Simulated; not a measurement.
**AlN with boron replacing Al — gradients around a point defect**

Defect: boron replacing Al, neutral cell, 48 atoms; a supercell of AlN (wurtzite type, P6_3mc) built from a structure deposited in the COD, with the ions relaxed around the defect (PBE).

```xyz
48
Lattice="9.3300 0.0000 0.0000 -3.1100 5.3867 0.0000 0.0000 0.0000 9.9600" Properties=species:S:1:pos:R:3 pbc="T T T"
B     1.5686    0.8992    0.0486
Al    1.5541    0.8974    4.9660
Al    0.0217    3.6067    0.0038
Al   -0.0115    3.5847    4.9756
Al    4.6347    0.8969    0.0035
Al    4.6545    0.9071    4.9839
Al    3.0664    3.5512    0.0088
Al    3.1056    3.5742    4.9802
Al    7.8110    0.8743    0.0033
Al    7.7872    0.9006    4.9813
Al    6.2347    3.6410    0.0093
Al    6.2330    3.6024    4.9782
Al    0.0174    1.7873    2.4228
Al    0.0337    1.7750    7.5170
Al   -1.5514    4.5076    2.4260
Al   -1.5541    4.5308    7.5159
Al    3.0943    1.7840    2.4302
Al    3.0684    1.7717    7.5157
Al    1.5552    4.4920    2.5022
Al    1.5519    4.4891    7.4673
Al    6.2247    1.7984    2.4907
Al    6.2282    1.8067    7.4749
Al    4.6601    4.4846    2.4972
Al    4.6605    4.4790    7.4715
N     1.5577    0.8972    1.6869
N     1.5531    0.8975    6.8486
N     0.0090    3.5962    1.8932
N    -0.0188    3.5808    6.9109
N     4.6718    0.8972    1.9000
N     4.6522    0.9126    6.9040
N     3.1036    3.5929    1.9049
N     3.1042    3.5678    6.8951
N     7.7736    0.8903    1.8997
N     7.7892    0.9005    6.9007
N     6.2160    3.5939    1.9040
N     6.2378    3.6064    6.8940
N     0.0109    1.7911    4.3468
N     0.1636    1.7057    9.4482
N    -1.5510    4.5022    4.3464
N    -1.5459    4.6820    9.4481
N     3.0977    1.7861    4.3469
N     2.9299    1.6888    9.4500
N     1.5519    4.4904    4.4102
N     1.5601    4.4987    9.3624
N     6.2229    1.7981    4.4027
N     6.2421    1.8232    9.3813
N     4.6613    4.4853    4.4043
N     4.6380    4.4538    9.3732
```

Atom numbers follow the list; atoms alike are taken as one site, whose name carries the number of the first.

The defect sits at fractional position (0.2238, 0.1669, 0.0049).

Level of theory: DFT, PBE, plane waves and PAW (field gradients read without the response of the frozen cores, which leaves them typically 4 to 6 % off), scalar-relativistic, 420 eV cutoff, Γ-centred 3×4×3 k-points, Fermi–Dirac smearing 0.01 eV.

Conventions: |V_zz| ≥ |V_yy| ≥ |V_xx|, η = (V_xx − V_yy)/V_zz, C_Q = eQV_zz/h.

Moments used: Q(11B) = 40.59 mb; Q(14N) = 20.44 mb; Q(27Al) = 146.6 mb.

(1) List the sites by distance from the defect with their parameters.

Results:

(1) The run is not spin-polarised.

```json
{"site": "B", "atoms alike": "1", "distance (Å)": "0.00", "to the next image (Å)": "6.22", "V_zz (10²¹ V/m²)": "-0.31", "η": "0.64", "C_Q (MHz)": "-0.303"}
{"site": "N25", "atoms alike": "1", "distance (Å)": "1.64", "to the next image (Å)": "6.43", "V_zz (10²¹ V/m²)": "2.96", "η": "0.02", "C_Q (MHz)": "1.46"}
{"site": "N42", "atoms alike": "1", "distance (Å)": "1.67", "to the next image (Å)": "6.44", "V_zz (10²¹ V/m²)": "3.11", "η": "0.05", "C_Q (MHz)": "1.54"}
{"site": "N40", "atoms alike": "1", "distance (Å)": "1.70", "to the next image (Å)": "4.93", "V_zz (10²¹ V/m²)": "3.30", "η": "0.11", "C_Q (MHz)": "1.63"}
{"site": "N38", "atoms alike": "1", "distance (Å)": "1.71", "to the next image (Å)": "4.92", "V_zz (10²¹ V/m²)": "3.29", "η": "0.16", "C_Q (MHz)": "1.62"}
{"site": "Al17", "atoms alike": "1", "distance (Å)": "2.96", "to the next image (Å)": "6.89", "V_zz (10²¹ V/m²)": "0.75", "η": "0.84", "C_Q (MHz)": "2.67"}
{"site": "Al15", "atoms alike": "1", "distance (Å)": "2.97", "to the next image (Å)": "5.33", "V_zz (10²¹ V/m²)": "0.81", "η": "0.87", "C_Q (MHz)": "2.86"}
{"site": "Al13", "atoms alike": "1", "distance (Å)": "2.97", "to the next image (Å)": "5.32", "V_zz (10²¹ V/m²)": "0.85", "η": "0.84", "C_Q (MHz)": "3.00"}
{"site": "Al18", "atoms alike": "1", "distance (Å)": "3.04", "to the next image (Å)": "6.92", "V_zz (10²¹ V/m²)": "-0.63", "η": "0.63", "C_Q (MHz)": "-2.25"}
{"site": "Al10", "atoms alike": "1", "distance (Å)": "5.83", "to the next image (Å)": "5.91", "V_zz (10²¹ V/m²)": "0.62", "η": "0.15", "C_Q (MHz)": "2.21"}
{"site": "N45", "atoms alike": "1", "distance (Å)": "6.44", "to the next image (Å)": "6.45", "V_zz (10²¹ V/m²)": "-0.097", "η": "0.35", "C_Q (MHz)": "-0.048"}
```

The nearest sites are listed, then the nearest (where missing) and the farthest of each element: 11 of 48 sites, with |V_zz| up to 1.27 on the others.

In the pure host the sites of Al and N aren't cubic and carry a gradient already, which isn't given here, so their values aren't the defect's effect alone.

The impurity has 4 N at 1.64–1.71 Å.

The defect repeats with the cell of 48 atoms, so it feels its images. Al10 and N45 lie about as near to a second image as to the first, so V_zz and η there (zeros too) aren't those beside a lone defect. The shape of the repeated cell lowers the symmetry of the defect's site from 3m to 1, so η and the spread among like neighbours partly reflect the cell. Where η is near 1 the sign of V_zz means little.

Time and hardware: the run behind this (48 atoms in its input) took 2.5 min of wall time on 4 threads of Intel Xeon Platinum 8259CL (Skylake/Cascade Lake), with a peak memory of 2.5 GiB. The command was `dft run input.yaml --threads 4 --pin off --max-ram 8192MiB --backend cpu --events-out ev --progress --plain --runs-dir out`. The machine was shared with other jobs. The program was a development build.
